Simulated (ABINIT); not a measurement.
TiRu:

```
CELL_PARAMETERS angstrom
3.06700 0.00000 0.00000
0.00000 3.06700 0.00000
0.00000 0.00000 3.06700
ATOMIC_POSITIONS crystal
Ru 0.00000 0.00000 0.00000
Ti 0.50000 0.50000 0.50000
```

| Quantity | Value |
| --- | --- |
| Program | ABINIT 10.8.3 (patched build) |
| Task | relaxation of cell and atoms |
| Functional | PBE |
| Potentials or basis | JTH PAW PBE v2.0 |
| Cutoff | 408 eV |
| k mesh | 7 × 7 × 7 |
| Occupations | fermi-dirac, width 0.05 eV |
| Spin | no spin polarisation |

At the start: pressure 3.9 GPa; volume 14.42 Å³/atom.

Q: How do energy, volume and symmetry change on relaxing?

A: Over 4 steps the energy falls by 3.0 meV/atom and the volume is 14.68 Å³/atom (+1.8 %); space group Pm-3m (No. 221, to 0.05 Å).

The path:
```csv
step,energy change (eV),largest force (eV/Å),pressure (GPa),volume (Å³)
1,0.0000,0.0000,3.89,28.85
2,-0.0054,0.0000,1.23,29.19
3,-0.0060,0.0000,0.03,29.36
4,-0.0060,0.0000,0.00,29.36
```

Final structure:
```yaml
crystal:
  lattice:
    - [3.08503, 0.00000, 0.00000]
    - [0.00000, 3.08503, 0.00000]
    - [0.00000, 0.00000, 3.08503]
  atoms:
    - { symbol: Ru, position: [0.00000, 0.00000, 0.00000] }
    - { symbol: Ti, position: [0.50000, 0.50000, 0.50000] }
```

The PBE cell relaxation behind this (2 atoms in its input) needed 79 s on one thread of AMD EPYC 7R43 (Zen 3). Launch command: `abinit run.abi > log 2>&1`. The host was shared with other jobs, which can slow a run.
